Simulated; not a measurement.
Crystal: LaP2Ru2.

```xyz
5
Lattice="-2.0127 2.0127 5.4756 2.0127 -2.0127 5.4756 2.0127 2.0127 -5.4756" Properties=species:S:1:pos:R:3 pbc="T T T"
La    0.0000    0.0000    0.0000
Ru    2.0127    0.0000    2.7378
Ru    0.0000    2.0127    2.7378
P     0.0000    0.0000    3.8867
P     0.0000    0.0000    7.0645
```

The cell is a database's computed one.

Base run:

```yaml
Program: an electronic-structure code
Functional: PBEsol
Potentials_or_basis: built-in PAW
Cutoff: "420 eV (not typed: the program's choice for these potentials)"
k_mesh: 9 × 9 × 9
Occupations: fermi-dirac, width 0.05 eV
Spin: no spin polarisation
```

Its results: band gap on the k mesh none (metal or under the smearing width); pressure -3.4 GPa; largest force 0.146 eV/Å.

**Question.** The run is repeated on the same cell with these changes: functional from PBEsol to r2SCAN; cutoff from 420 eV (not typed: the program's choice for these potentials) to 500 eV (not typed: the program's choice for these potentials). What comes out?

**Answer.** Band gap on the k mesh none (metal or under the smearing width); pressure 0.1 GPa; largest force 0.018 eV/Å.

Caveats: spin-orbit coupling is left out, which moves the levels of the heavy elements; the PAW data sets come from PBE, with cores solved anew for the run's functional, which leaves a small shift of forces and pressure; the magnetic or orbital state may not be the lowest (some runs).

Wall times with 5 atoms in the input: PBEsol band structure, 22 s; r2SCAN band structure, 48 s. They ran on one thread of Intel Xeon at 2.3 GHz. Launch command: `dft run input.yaml --threads 1 --pin off --max-ram 3584MiB --backend cpu --events-out ev --progress --plain --runs-dir out`. This isn't a like-for-like benchmark. The hosts were shared with other jobs. The program was a development build.
